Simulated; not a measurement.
Settings and field gradients in Al2CdS4

Cell: a Materials Project structure (computed, not necessarily an observed phase).

```cif
data_Al2CdS4
_symmetry_space_group_name_H-M 'Fd-3m:1'
_symmetry_Int_Tables_number 227
_cell_length_a 10.2780
_cell_length_b 10.2780
_cell_length_c 10.2780
_cell_angle_alpha 90.000
_cell_angle_beta 90.000
_cell_angle_gamma 90.000
loop_
_atom_site_label
_atom_site_type_symbol
_atom_site_symmetry_multiplicity
_atom_site_Wyckoff_symbol
_atom_site_fract_x
_atom_site_fract_y
_atom_site_fract_z
Al Al 16 c 0.6250 0.6250 0.1250
Cd Cd 8 b 0.2500 0.2500 0.7500
S S 32 e 0.6395 0.6395 0.3605
```

One atom of each set is listed; the run and its k-mesh use a cell of 14 atoms with edges of 7.27, 7.27, 7.27 Å.

Reference run. Method: Kohn–Sham DFT, PBE, plane waves and PAW, scalar-relativistic, 420 eV cutoff, Γ-centred 5×5×5 k-points, Fermi–Dirac smearing 0.02 eV.

It gives V_zz (10²¹ V/m²) S 1.32 (η 0.00), Al -0.45 (η 0.00), among others. Each of these runs changes the input as listed (caps on SCF iterations aside):

A. kpoints.mp_grid.grid: [5, 5, 5] → [2, 2, 2]; scf.mixing.algorithm: not typed → msr1; scf.mixing.beta: not typed → 0.3; scf.eigensolver.kind: not typed → davidson
B. scf.mixing.preconditioner: not typed → ldos; scf.lower_state_search: not typed → off

Q: How does each run end, and how far do the gradients move?

A: 

```tsv
run	S V_zz (η)	Al V_zz (η)	largest change of a gradient tensor, all atoms	note
A	1.14 (0.00)	-0.47 (0.00)	0.18	converged; mesh coarser than the reference's
B	1.32 (0.00)	-0.45 (0.00)	0.00	converged
```

Run A moves them most, on S (V_zz from 1.32 to 1.14).

In run A the shift comes from kpoints.mp_grid.grid: the other keys steer the path to self-consistency or leave the density as it is.

On the reference run: Without spin–orbit coupling (the program notes it for Cd) the gradients can shift by some per cent, and by up to a factor of two, as the program warns.

Time and hardware: 3 timed runs behind this (inputs of 14 atoms) took 6.7 to 16 s of wall time each, on one thread of Arm Neoverse V2. Launch command: `dft run input.yaml --threads 1 --pin off --max-ram 2560MiB --backend cpu --events-out ev --progress --plain --runs-dir out`. The hosts were shared, and the program was a development build.
